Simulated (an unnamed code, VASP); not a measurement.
BiSe: VASP beside the unnamed code

run.py

```python
from ase.calculators.vasp import Vasp
from ase.dft.bandgap import bandgap
from ase.io import read

atoms = read('BiSe.xyz')
calc = Vasp(
    directory='calc',
    xc='pbe',
    pp='PBE',
    setups='materialsproject',
    prec='Accurate',
    encut=520,
    ediff=1e-06,
    ismear=0,
    sigma=0.05,
    lreal=False,
    lasph=True,
    nelm=80,
    algo='Normal',
    isif=2,
    lwave=False,
    lcharg=False,
    kpts=[8, 8, 8],
    gamma=True,
    nbands=18,
)
atoms.calc = calc

print('energy (eV):', atoms.get_potential_energy())
print('free energy (eV):', atoms.get_potential_energy(force_consistent=True))
print('forces (eV/A):')
print(atoms.get_forces())
print('stress (eV/A^3, Voigt):', atoms.get_stress())
print('Fermi level (eV):', calc.get_fermi_level())
gap, top, bottom = bandgap(calc)
print('band gap (eV):', gap, 'from (spin, k, band)', top, 'to', bottom)
```

File BiSe.xyz:

```xyz
2
Lattice="0.0000000000 2.9950000000 2.9950000000 2.9950000000 0.0000000000 2.9950000000 2.9950000000 2.9950000000 0.0000000000" Properties=species:S:1:pos:R:3 pbc="T T T"
Bi     0.0000000000      0.0000000000      0.0000000000
Se     2.9950000000      2.9950000000      2.9950000000
```

Contents of input.yaml:

```yaml
crystal:
  lattice:
    - [0.0, 2.995, 2.995]
    - [2.995, 0.0, 2.995]
    - [2.995, 2.995, 0.0]
  atoms:
    - { symbol: Bi, position_ang: [0.0, 0.0, 0.0] }
    - { symbol: Se, position_ang: [2.995, 2.995, 2.995] }
hamiltonian:
  xc: pbe
  pseudopotentials: { kind: nc, accuracy: standard, xc_functional: lda }
kpoints:
  mp_grid: { grid: [8, 8, 8] }
scf:
  occupations: { method: gaussian, width: 0.05 }
  n_extra_bands: 6
output:
  forces: true
  stress: true
  eigenvalues: true
  dos: { projected: true, de: 0.05, nscf_kmesh: { grid: [12, 12, 12] } }
```

Measurements of this composition are mostly on another form, of space group No. 164.

Alike in both runs: functional PBE; k mesh 8 × 8 × 8; occupations gaussian, width 0.05 eV; no spin polarisation.

|  | VASP | unnamed code |
| --- | --- | --- |
| version | VASP 6.6.1 | unnamed code |
| potentials or method | VASP PAW PBE potentials, release 64 (Bi_d, Se) | PseudoDojo standard (LDA files) |
| plane-wave cutoff (eV) | 520 | 1170 |
| valence electrons in the cell | 21 | 31 |
| task | single point | projected density of states |

The unnamed code gave:

| Quantity | Value |
| --- | --- |
| gap on the k mesh at the Fermi level (eV) | none |
| pressure (GPa) | 6.0 |

Q: What did VASP give for the same quantities?

A: gap on the k mesh at the Fermi level (eV): none; pressure (GPa): 5.9.

A gap of «none» marks a metal or a gap that the smearing closes. The two sets of potentials don't hold the same shells in valence.

Caveats: spin-orbit coupling is left out, which moves the levels of the heavy elements; the potentials were made for another functional, which shifts forces and pressure (unnamed code); the density of states is complete only up to the lowest level of the last band computed (unnamed code).

Time and hardware:

|  | VASP | unnamed code |
| --- | --- | --- |
| wall time | not given | 20 s |
| run on | 1 core | 1 thread |
| processor | Intel Xeon Platinum 8488C (Sapphire Rapids) | Arm Neoverse V1 |
| launch command | `python run.py` | `dft run input.yaml --threads 1 --pin off --max-ram 2560MiB --backend cpu --events-out ev --progress --plain --runs-dir out` |

Each time is that of a single run on a shared host, so it is rough. A run may also have computed things that aren't shown. The unnamed code was a development build. These times show the scale of the cost.
